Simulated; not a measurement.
HgF2: the effect of functional

The system is HgF2.

```xyz
3
Lattice="0.0000 2.7135 2.7135 2.7135 0.0000 2.7135 2.7135 2.7135 0.0000" Properties=species:S:1:pos:R:3 pbc="T T T"
Hg    0.0000    0.0000    0.0000
F     4.0702    4.0702    4.0702
F     1.3567    1.3567    1.3567
```

The cell isn't the ideal one: volume scaled by 0.94.

Alike in all runs:

| Item | Value |
| --- | --- |
| Program | unnamed code |
| Task | single point |
| Potentials or basis | built-in PAW |
| Cutoff | 420 eV (not typed: the program's choice for these potentials) |
| k mesh | 8 × 8 × 8 |
| Occupations | fermi-dirac, width 0.05 eV |
| Spin | no spin polarisation |

```csv
functional,gap on the mesh (eV),pressure (GPa)
LDA,0.69,1.8
PBE,0.94,13.6
PBEsol,?,?
```

Question: What does the run with functional PBEsol give?

Answer: gap on the mesh 0.79 eV; pressure 7.3 GPa.

Caveats: spin-orbit coupling is left out, which moves the levels of the heavy elements; the PAW data sets come from PBE, with cores solved anew for the run's functional, which leaves a small shift of forces and pressure (some runs).

Wall times with 3 atoms in the input: LDA single point, 1.4 s; PBE single point, 1.4 s; PBEsol single point, 1.9 s. They ran on 2 threads of Arm Neoverse N1. The times give a sense of scale, and aren't a controlled comparison. The hosts were shared, and the program was a development build.
